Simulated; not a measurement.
## Equation of state of MgAu under LDA

The structure is cubic, space group Pm-3m (No. 221). The conventional cell has a = 3.259 Å, b = 3.259 Å, c = 3.259 Å, α = 90.00°, β = 90.00°, γ = 90.00°. Au (site symmetry m-3m) is surrounded by 8 Mg at 2.82 Å. Mg (site symmetry m-3m) has 8 Au at 2.82 Å as nearest neighbours.

The cell was scaled at fixed shape and fractions and run with an electronic-structure code, all-electron LAPW, scalar-relativistic; LDA, k mesh 8 × 8 × 8 on the cell of 2 atoms, fermi-dirac occupations of 0.05 eV, no spin polarisation, no spin-orbit coupling. Energies are those that the program minimises, any entropy of the smearing included. For a metal such a mesh isn't converged to the digits shown.

```tsv
V (Å³/atom)	energy over the lowest row (meV/atom)
16.2686	4.18
16.6148	0.00
16.9609	0.56
17.3071	?
17.6532	13.78
17.9993	25.52
18.3455	40.15
```

Question: Fit the third-order Birch-Murnaghan form, give V0, B0 and B′, and predict the energy left open.

Answer: With y = (V0/V)^(2/3), E = E0 + (9 V0 B0/16) [(y - 1)³ B′ + (y - 1)² (6 - 4y)]. Least squares through the rows shown give V0 = 16.7427 Å³/atom, E0 = -0.32 meV, B0 = 101.4 GPa (1 eV/Å³ = 160.218 GPa) and B′ = 4.97, with a largest miss of 0.01 meV. At V = 17.3071 the form with these constants gives 5.32 meV; the run gave 5.32 meV an atom.

Timing: the LDA equation of state behind this (2 atoms in its input) took 51 s (wall time) on one thread of Arm Neoverse V2. The host was shared with other jobs. The program was a development build.
